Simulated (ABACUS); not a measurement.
# CSO under changes of volume

One of the cells (25.353 Å³/atom); the others are scaled copies at fixed shape and fractional positions:

```
S O C
1.0
     3.29399    1.90179    2.02352
    -3.29399    1.90179    2.02352
     0.00000   -3.80357    2.02352
S O C
1 1 1
Direct
  0.54100 0.54100 0.54100
  0.99149 0.99149 0.99149
  0.79770 0.79770 0.79770
```

The cell comes from a database or a generator and needn't be the stable form of this composition.

| Item | Value |
| --- | --- |
| Program | ABACUS 3.10.1 |
| Functional | PBE |
| Potentials or basis | PseudoDojo NC SR 0.4.1 PBE standard |
| Cutoff | 1143 eV |
| Density cutoff | 4572 eV |
| Basis | plane waves |
| k mesh | 7 × 7 × 7 |
| Occupations | fermi-dirac, width 0.05 eV |
| Spin | no spin polarisation |

| volume (Å³/atom) | energy over the lowest point (meV/atom) | pressure (GPa) | gap on the mesh (eV) | largest force (eV/Å) |
| --- | --- | --- | --- | --- |
| 23.831 | 18.14 | 4.2 | 5.07 | 2.041 |
| 24.338 | 7.41 | 2.6 | 5.02 | 1.399 |
| 24.845 | 1.52 | 1.1 | 4.97 | 0.870 |
| 25.353 | 0.00 | -0.2 | 4.92 | 1.087 |
| 25.860 | ? | ? | ? | ? |
| 26.367 | 8.51 | -2.5 | 4.82 | 2.241 |
| 26.874 | 17.84 | -3.4 | 4.77 | 2.872 |

What does the run at 25.860 Å³/atom give?

Energy over the lowest point 2.46 meV/atom; pressure -1.4 GPa; gap on the mesh 4.87 eV; largest force 1.564 eV/Å.

Worked out: A Birch-Murnaghan fit of order 3 (a polynomial in V^(-2/3)) to the other rows has its minimum at 25.29 Å³/atom with B0 = V·E''(V) = 63 GPa and B' = 3.9 at fixed shape and positions, which overstates the stiffness. It gives 2.46 meV/atom at 25.860 Å³/atom, against the run's 2.46, and -dE/dV = -1.4 GPa, against -1.4. A straight line through the other rows of the gap, of slope -2.5 eV per unit of ln V, gives 4.87 eV, against the run's 4.87.

Energies are extrapolated to zero smearing.

Caveats: an odd mesh through Γ misses points on the zone boundary, where band edges often lie; forces of over 1 eV/Å show positions far from the minimum, so gaps and moduli don't describe the material at rest (some runs).

Cost: 7 timed runs behind this (PBE equation of state; inputs of 3 atoms) needed 16 to 21 s of wall time each (median 16 s), on 4 MPI ranks of Intel Xeon Platinum 8259CL (Skylake/Cascade Lake). Launch command: `OMP_NUM_THREADS=1 mpirun -np 4 abacus > log`. The hosts were shared with other jobs, which can slow a run.
